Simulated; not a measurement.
# RbCuO2: the cost of one run

All numbers below are computed with an electronic-structure code (DFT, PBE, no spin polarisation, plane waves, PAW).

## Step 1: The cell

The structure is orthorhombic, space group Cmcm (No. 63). Conventional cell: a = 4.809 Å, b = 12.092 Å, c = 5.462 Å, α = 90.00°, β = 90.00°, γ = 90.00°. Cu (site symmetry m2m) has 4 O at 1.86 Å as nearest neighbours. Around O (site symmetry m) lie 2 Cu at 1.86 Å. Rb (site symmetry m2m) has 6 O at 2.82 to 2.96 Å as nearest neighbours.

The coordinates stand in the input below.

The run starts from a saved solution of this cell (checkpoint.read), perhaps found on another mesh.

## Step 2: The calculation

input.yaml

```yaml
crystal:
  lattice:
    - [4.808503, 0.0, 0.0]
    - [2.404252, -6.045838, 0.0]
    - [0.0, 0.0, -5.462379]
  atoms:
    - { symbol: Cu, position: [0.0, 0.0, 0.75] }
    - { symbol: Cu, position: [0.0, 0.0, 0.25] }
    - { symbol: O, position: [0.104, 0.792, 0.0] }
    - { symbol: O, position: [0.896, 0.208, 0.5] }
    - { symbol: O, position: [0.896, 0.208, 0.0] }
    - { symbol: O, position: [0.104, 0.792, 0.5] }
    - { symbol: Rb, position: [0.308, 0.384, 0.75] }
    - { symbol: Rb, position: [0.692, 0.616, 0.25] }
  symmetry: { tolerance: 0.0003 }
kpoints:
  mp_grid: { grid: [8, 8, 6], shift: [0, 0, 0] }
  band_path:
    path:
      - [0.0, 0.0, 0.0]
      - [0.0, -0.5, 0.0]
      - [0.42092908, -0.28953546, 0.0]
      - [0.57907092, 0.28953546, 0.0]
      - [0.0, 0.0, 0.0]
      - [0.0, 0.0, -0.5]
      - [0.57907092, 0.28953546, -0.5]
      - [0.42092908, -0.28953546, -0.5]
      - [0.0, -0.5, -0.5]
      - [0.0, -0.5, 0.0]
      - [0.0, 0.0, 0.0]
    npoints: 6
magnetization:
  spin_polarized: false
scf:
  occupations: { method: fermi_dirac }
  lower_state_search: "off"
  max_iter: 200
hamiltonian:
  pseudopotentials: { kind: paw }
  xc: pbe
basis:
  ecutwfc: 420
  fft_grid_basis: typed
output:
  forces: true
  stress: true
  eigenvalues: true
  bader: true
  populations: true
  elf: true
  write_potential: true
  volumetric_format: npy
  dos:
    e_range: [-12, 8]
    de: 0.05
    projected: { site_lists: { Cu: [Cu], O: [O], Rb: [Rb] } }
checkpoint:
  read: saved_state
```

**Question.** How long does this run take on 1 thread of an x86-64 CPU, shared host, and how much memory does it need?

About 84 s, with a peak of 0.77 GiB.
